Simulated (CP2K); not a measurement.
**W under changes of volume**

One of the cells (15.848 Å³/atom); the others are scaled copies at fixed shape and fractional positions:

```
W
1.0
     2.74070    0.00000    0.00000
    -0.91357    2.58396    0.00000
    -0.91357   -1.29198    2.23777
W
1
Cartesian
  0.0000 0.0000 0.0000
```

| Quantity | Value |
| --- | --- |
| Program | CP2K 2026.2 |
| Functional | LDA |
| Potentials or basis | GTH_POTENTIALS W GTH-PADE-q14; TZVP-MOLOPT-PBE-GTH basis |
| Density cutoff | 6123 eV |
| k mesh | 12 × 12 × 12 |
| Occupations | fermi-dirac, width 0.01 eV |
| Spin | no spin polarisation |

| volume (Å³/atom) | energy over the lowest point (meV/atom) | pressure (GPa) |
| --- | --- | --- |
| 14.897 | 0.00 | -21.1 |
| 15.214 | 58.20 | -37.6 |
| 15.531 | ? | ? |
| 15.848 | 269.38 | -67.9 |
| 16.165 | 422.56 | -80.6 |
| 16.482 | 597.37 | -92.7 |
| 16.798 | 797.49 | -103.3 |

Q: What does the run at 15.531 Å³/atom give?

A: Energy over the lowest point 148.02 meV/atom; pressure -53.4 GPa.

Worked out: A Birch-Murnaghan fit of order 3 (a polynomial in V^(-2/3)) to the other rows has its minimum at 14.57 Å³/atom, just outside them, with B0 = V·E''(V) = 933 GPa and B' = 3.0. It gives 148.66 meV/atom at 15.531 Å³/atom, against the run's 148.02, and -dE/dV = -54.1 GPa, against -53.4.

Energies are extrapolated to zero smearing.

Caveats: the basis of atomic orbitals isn't converged, which shifts pressures, moduli and gaps; the run breaks the cell's symmetry a little (some runs).

Run times: 7 timed runs behind this (LDA single point) needed 2.8 to 3.2 min of wall time each (median 3.1 min), on one thread of Arm Neoverse N1. Launch command: `OMP_NUM_THREADS=1 cp2k.psmp -i w_eos.inp -o w_eos.out`. The hosts were shared, so the times are rough.
